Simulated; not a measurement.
SnS:

```
CELL_PARAMETERS angstrom
11.20000 0.00000 0.00000
0.00000 3.98700 0.00000
0.00000 0.00000 4.33400
ATOMIC_POSITIONS crystal
Sn 0.88060 0.75000 0.88020
Sn 0.61940 0.25000 0.38020
Sn 0.38060 0.75000 0.61980
Sn 0.11940 0.25000 0.11980
S 0.14920 0.75000 0.52070
S 0.35080 0.25000 0.02070
S 0.64920 0.75000 0.97930
S 0.85080 0.25000 0.47930
```

```yaml
Program: an electronic-structure code
Task: relaxation of cell and atoms
Functional: PBEsol
Dispersion: D3(BJ)
Potentials_or_basis: built-in PAW
Cutoff: "420 eV (not typed: the program's choice for these potentials)"
k_mesh: 3 × 7 × 6
Occupations: fermi-dirac, width 0.05 eV
Spin: no spin polarisation
```

At the start: volume 24.19 Å³/atom.

Task: How do energy, volume and symmetry change on relaxing?

Result: It ends after 9 steps and the volume is 22.20 Å³/atom (-8.2 %); space group Pnma (No. 62, to 0.05 Å).

The path:
```tsv
step	energy change (eV)	largest force (eV/Å)	volume (Å³)
1	0.0000	0.0677	193.53
2	-0.0840	0.1368	169.47
3	-0.1684	0.0664	180.47
4	-0.1707	0.1035	179.26
5	-0.1793	0.0403	177.83
6	-0.1803	0.0332	177.67
7	-0.1817	0.0093	177.54
8	-0.1818	0.0011	177.57
9	-0.1789	0.0010	177.57
```

Final structure:
```xyz
8
Lattice="10.9222 0.0000 0.0000 0.0000 3.9539 0.0000 0.0000 0.0000 4.1117" Properties=species:S:1:pos:R:3 pbc="T T T"
Sn    9.6395    2.9655    3.7271
Sn    6.7438    0.9885    1.6713
Sn    4.1784    2.9655    2.4404
Sn    1.2827    0.9885    0.3845
S     1.5822    2.9655    2.1560
S     3.8789    0.9885    0.1002
S     7.0433    2.9655    4.0115
S     9.3400    0.9885    1.9556
```

Caveat: the plane-wave basis is chosen anew once the cell has moved, so the energies of steps on either side of that aren't comparable; the PAW data sets come from PBE, with cores solved anew for the run's functional, which leaves a small shift of forces and pressure.

Cost: the PBEsol+D3(BJ) cell relaxation behind this (8 atoms in its input) needed 60 s of wall time on 4 threads of Intel Xeon at 2.7 GHz, with a peak memory of 0.72 GiB. Launch command: `dft run input.yaml --threads 4 --pin off --max-ram 11264MiB --backend cpu --events-out ev --progress --plain --runs-dir out`. The host was shared, so the time is rough. The program was a development build.
